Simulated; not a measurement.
Here is a calculation.

File input.yaml:

```yaml
crystal:
  lattice:
    - [3.158743, 0.0, 0.0]
    - [0.0, 3.158743, 0.0]
    - [0.0, 0.0, 4.459663]
  atoms:
    - { symbol: Zr, position: [0.0, 0.0, 0.0] }
    - { symbol: Ti, position: [0.5, 0.5, 0.5] }
    - { symbol: "N", position: [0.5, 0.5, 0.0] }
    - { symbol: "N", position: [0.0, 0.0, 0.5] }
hamiltonian:
  xc: pbesol
  pseudopotentials: { kind: paw }
kpoints:
  mp_grid: { grid: [8, 8, 6] }
scf:
  occupations: { method: fermi_dirac, width: 0.05 }
phonons:
  method: dfpt
```

Potentials or basis: built-in PAW.

The run is started by

```sh
$ dft run input.yaml --threads 2 --pin off --max-ram 5632MiB --backend cpu --events-out ev --progress --plain --runs-dir out
```

(1) Predict the highest phonon frequency at Γ.

(2) Predict the band gap on the k mesh.

Results:

(1) 539 cm⁻¹.

(2) none (metal or under the smearing width).

Time and hardware: a run of the PBEsol phonon calculation behind this needed 49 s of wall time on 2 threads of Arm Neoverse V1, with a peak memory of 0.64 GiB. The host was shared, and the program was a development build.
